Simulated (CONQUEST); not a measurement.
# Fe (Im-3m) in CONQUEST: reference runs

Reference runs on Fe: the cell as given.

Everything below comes from runs of CONQUEST 1.3. Logs are shortened: lines on timing, memory, paths and dates and some standing lists are left out, and cuts for length are marked.

## Step 1: The structure

The structure is cubic, space group Im-3m (No. 229). Conventional cell: a = 2.886 Å, b = 2.886 Å, c = 2.886 Å, α = 90.00°, β = 90.00°, γ = 90.00°. Fe (site symmetry m-3m) is surrounded by 8 Fe at 2.50 Å.

## Step 2: Single point, PBEsol, collinear spin, ferromagnetic start

File Conquest_input:

```
IO.Title Fe
IO.Coordinates coords.dat
IO.FractionalAtomicCoords T
IO.Iprint 2
IO.Iprint_init 1
General.NumberOfSpecies 1
General.PseudopotentialType hamann
AtomMove.TypeOfRun static
AtomMove.FullStress T
Grid.GridCutoff 150
DM.SolutionMethod diagon
Diag.MPMesh T
Diag.GammaCentred T
Diag.MPMeshX 9
Diag.MPMeshY 9
Diag.MPMeshZ 9
Diag.kT 0.00183747
minE.SCTolerance 1e-6
SC.MaxIters 100
IO.AtomChargeOutput T
Spin.SpinPolarised T
Spin.FixSpin F
SC.LinearMixingFactor 0.3
SC.MaxPulay 8
IO.DumpChargeDensity T
IO.DumpESPot T
%block ChemicalSpeciesLabel
1 55.850 Fe
%endblock
%block Fe
Atom.SpinNeUp 9.5000
Atom.SpinNeDn 6.5000
%endblock
```

File coords.dat:

```
    5.4537495957     0.0000000000     0.0000000000
    0.0000000000     5.4537495957     0.0000000000
    0.0000000000     0.0000000000     5.4537495957
2
  0.0000000000   0.0000000000   0.0000000000 1 T T T
  0.5000000000   0.5000000000   0.5000000000 1 T T T
```

Potentials or basis: PseudoDojo NC PBEsol, DZP, grid cutoff 150 Ha.

The run is started by

```bash
$ OMP_NUM_THREADS=1 Conquest
```

Output:

```text
Simulation cell dimensions:     5.4537 a0 x     5.4537 a0 x     5.4537 a0

      Atomic coordinates (a0)
         Atom         X         Y         Z  Species
            1    0.0000    0.0000    0.0000        1
            2    2.7269    2.7269    2.7269        1

         Monkhorst-Pack mesh:   9 x   9 x   9 gamma-centred
        This calculation includes non-local pseudopotentials,
         with a maximum core radius of      6.87869511

    Job title: Fe
    Job to be run: static calculation

    Ground state search:
      Support functions represented with PAO basis
      1:1 PAO to SF mapping
      Spin-polarised electrons; population difference free
      Solving for the K matrix using diagonalisation
      Using Fermi-Dirac smearing

    Integration grid size:     32 x   32 x   32

    Integration grid spacing:  0.170 a0 x 0.170 a0 x 0.170 a0

    Number of species:  1
    --------------------------------------------------------
    |   #  mass (au)  Charge (e)  SF Rad (a0)  NSF  Label  |
    --------------------------------------------------------
    |   1     55.850      16.000        7.158   19  Fe     |
    --------------------------------------------------------
          SCF tolerance:                 0.00000100
          SCF iterations:               100

    LibXC version:  6. 2. 2
    Using the GGA functional Perdew, Burke & Ernzerhof SOL
    Using the GGA functional Perdew, Burke & Ernzerhof SOL

           radial cut-off to be used is taken to be max PAO cut-off radius for this species:    6.878695

           greatest ang. mom. for making density from PAOs:  2
    Minimum blocs/proc is      512. Maximum blocs/proc is      512
    set_atom_dens: In set_atomic_density, electrons (spin=1):      19.000000000000
    set_atom_dens: In set_atomic_density, electrons (spin=2):      13.000000000000
 matrix_size & matrix_size_padH =           38          38

    Screened ion int: energy:    -204.851035018867 Ha

    new_SC_potl: Starting.  Tolerance:  0.10000E-05

    PulayMixSC: Starting Pulay mixing, A_up =  0.300 A_dn =  0.300
    PulayMixSC: Spin populations are to be relaxed.
          Harris-Foulkes Energy            :      -250.401016887244765 Ha
          GroundState Energy (E-(1/2)TS)   :      -250.401358007753714 Ha
          Free Energy (E-TS)               :      -250.401699128262663 Ha
          DFT Total Energy                 :      -250.410192339156310 Ha
          Total number of electrons        :        31.999999999999787
          Number of electrons spin up      :        19.000000000000245
          Number of electrons spin down    :        12.999999999999543
          Spin polarisation (NeUP - NeDN)  :         6.000000000000702
    PulayMixSC: Pulay iteration     1 residual:              0.85895E-02
          Harris-Foulkes Energy            :      -250.407035311723888 Ha
          GroundState Energy (E-(1/2)TS)   :      -250.407351918473267 Ha
          Free Energy (E-TS)               :      -250.407668525222675 Ha
          DFT Total Energy                 :      -250.414686202356108 Ha
          Total number of electrons        :        32.000009005585859
          Number of electrons spin up      :        18.853244546928956
          Number of electrons spin down    :        13.146764458656904
          Spin polarisation (NeUP - NeDN)  :         5.706480088272052
    PulayMixSC: Pulay iteration     2 residual:              0.59512E-02
          Harris-Foulkes Energy            :      -250.415273846100177 Ha
          GroundState Energy (E-(1/2)TS)   :      -250.415623808715367 Ha
          Free Energy (E-TS)               :      -250.415973771330584 Ha
          DFT Total Energy                 :      -250.415747284704196 Ha
          Total number of electrons        :        32.000027425592478
          Number of electrons spin up      :        18.557897502141223
          Number of electrons spin down    :        13.442129923451251
          Spin polarisation (NeUP - NeDN)  :         5.115767578689972
    PulayMixSC: Pulay iteration     3 residual:              0.11172E-02
          Harris-Foulkes Energy            :      -250.415802867424418 Ha
          GroundState Energy (E-(1/2)TS)   :      -250.416156240081307 Ha
          Free Energy (E-TS)               :      -250.416509612738167 Ha
          DFT Total Energy                 :      -250.415915750005411 Ha
          Total number of electrons        :        32.000030627111713
          Number of electrons spin up      :        18.477689380980060
          Number of electrons spin down    :        13.522341246131656
          Spin polarisation (NeUP - NeDN)  :         4.955348134848403
    PulayMixSC: Pulay iteration     4 residual:              0.41176E-03
          Harris-Foulkes Energy            :      -250.415968946272471 Ha
          GroundState Energy (E-(1/2)TS)   :      -250.416324519399950 Ha
          Free Energy (E-TS)               :      -250.416680092527400 Ha
          DFT Total Energy                 :      -250.415966369689613 Ha
          Total number of electrons        :        32.000027851046610
          Number of electrons spin up      :        18.387049995844045
          Number of electrons spin down    :        13.612977855202562
          Spin polarisation (NeUP - NeDN)  :         4.774072140641483
    PulayMixSC: Pulay iteration     5 residual:              0.13190E-03
          Harris-Foulkes Energy            :      -250.415982338169101 Ha
          GroundState Energy (E-(1/2)TS)   :      -250.416335215911715 Ha
          Free Energy (E-TS)               :      -250.416688093654329 Ha
          DFT Total Energy                 :      -250.415975481808971 Ha
          Total number of electrons        :        32.000028673336693
          Number of electrons spin up      :        18.382022590704814
          Number of electrons spin down    :        13.618006082631881
          Spin polarisation (NeUP - NeDN)  :         4.764016508072933
    PulayMixSC: Pulay iteration     6 residual:              0.14770E-03
          Harris-Foulkes Energy            :      -250.415986551400636 Ha
          GroundState Energy (E-(1/2)TS)   :      -250.416341230314941 Ha
          Free Energy (E-TS)               :      -250.416695909229247 Ha
          DFT Total Energy                 :      -250.415986306921184 Ha
          Total number of electrons        :        32.000030419801803
          Number of electrons spin up      :        18.355342276669106
          Number of electrons spin down    :        13.644688143132697
          Spin polarisation (NeUP - NeDN)  :         4.710654133536408
    PulayMixSC: Pulay iteration     7 residual:              0.33524E-04
          Harris-Foulkes Energy            :      -250.415987409349270 Ha
          GroundState Energy (E-(1/2)TS)   :      -250.416341616251657 Ha
          Free Energy (E-TS)               :      -250.416695823154072 Ha
          DFT Total Energy                 :      -250.415986111324770 Ha
          Total number of electrons        :        32.000030316952831
          Number of electrons spin up      :        18.349226568569215
          Number of electrons spin down    :        13.650803748383618
          Spin polarisation (NeUP - NeDN)  :         4.698422820185597
    PulayMixSC: Pulay iteration     8 residual:              0.23578E-04
          Harris-Foulkes Energy            :      -250.415985713917109 Ha
          GroundState Energy (E-(1/2)TS)   :      -250.416340647214582 Ha
          Free Energy (E-TS)               :      -250.416695580512084 Ha
          DFT Total Energy                 :      -250.415985712041618 Ha
          Total number of electrons        :        32.000029261012131
          Number of electrons spin up      :        18.352500785963798
          Number of electrons spin down    :        13.647528475048334
          Spin polarisation (NeUP - NeDN)  :         4.704972310915464
    PulayMixSC: Pulay iteration     9 residual:              0.13620E-05
          Harris-Foulkes Energy            :      -250.415986055919518 Ha
          GroundState Energy (E-(1/2)TS)   :      -250.416340985473965 Ha
          Free Energy (E-TS)               :      -250.416695915028413 Ha
          DFT Total Energy                 :      -250.415986054704433 Ha
          Total number of electrons        :        32.000028758497237
          Number of electrons spin up      :        18.352719402293776
          Number of electrons spin down    :        13.647309356203458
          Spin polarisation (NeUP - NeDN)  :         4.705410046090318
    PulayMixSC: Pulay iteration    10 residual:              0.74823E-06
    PulayMixSC: Reached SCF tolerance of  0.74823E-06 after     10 iterations
      | Number of electrons (u/d)=        18.352719       13.647309
      |* band energy as 2Tr[K.H] =       -46.365681394555928 Ha
      |  screened ion-ion energy =      -204.851035018867350 Ha
      |  Ha correction           =         0.527399234171684 Ha
      |  XC correction           =         0.273333657303333 Ha
      | GS Energy as E-(1/2)TS   =      -250.416340985473965 Ha
      | Free Energy as E-TS      =      -250.416695915028413 Ha
      |* Harris-Foulkes energy   =      -250.415986055919518 Ha
      |* DFT total energy        =      -250.415986054704433 Ha
      |  estimated accuracy      =        -0.000000001215085 Ha

    force: Forces on atoms (Ha/a0)
    force:  Atom   X              Y              Z
    force:     1  -0.0000000000   0.0000000000  -0.0000000000
    force:     2  -0.0000000000   0.0000000000   0.0000000000

    force: Maximum force :        0.00000000(Ha/a0) on atom         2 in z direction
    force: Force Residual:        0.00000000 Ha/a0
    force: Total stress:         15.55092082     0.00000000     0.00000000 GPa
                             0.00000000    15.55092082     0.00000000
                             0.00000000     0.00000000    15.55092082
    force: Average pressure:    -15.55092082 GPa

    force: Finished force
    get_E_and_F: Change in energy during last step of electronic optimisation: -0.34200E-06

    BIBLIOGRAPHY: Please consider citing the following references in the conquest.bib file

    CONQUEST:         Bowler2002pt, Miyazaki2004, Nakata2020
    Basis:            Bowler2019
    DM:               Bowler:2006xr
    Pseudopotentials: Hamann2013, Bowler2019
    XC references from LibXC:
```

Run time: 3.4 min. Hardware: 1 thread of Intel Xeon Platinum 8488C (Sapphire Rapids), shared host; peak memory 0.61 GiB.

What came out:

```
Free energy            : -6814.1854 eV
Pressure               : -15.6 GPa
Band gap on the k mesh : none (metal or under the smearing width)
Net moment             : 4.71 μB per cell
Site moments           : Fe +2.35 μB
```

Levels at points of the mesh, in eV from the Fermi level:
Spin up:
```
           k point  band 15  band 16  band 17  band 18  band 19  band 20  band 21  band 22
(0.00, 0.00, 0.00)    -1.07    -1.07     0.02     0.02     0.02     9.84     9.84     9.84
```
Spin down:
```
           k point  band 11  band 12  band 13  band 14  band 15  band 16  band 17  band 18
(0.00, 0.00, 0.00)    -2.61    -0.04    -0.04    -0.04     1.84     1.84     2.53     2.53
```

Caveat: the box holds several primitive cells, so bands are folded and the points are those of the box's own zone; moments can come out somewhat high in this basis; so large a pressure means that the cell lies far from this level's equilibrium, or that cutoff or potentials fall short; the basis of atomic orbitals isn't converged, which shifts pressures, moduli and gaps.
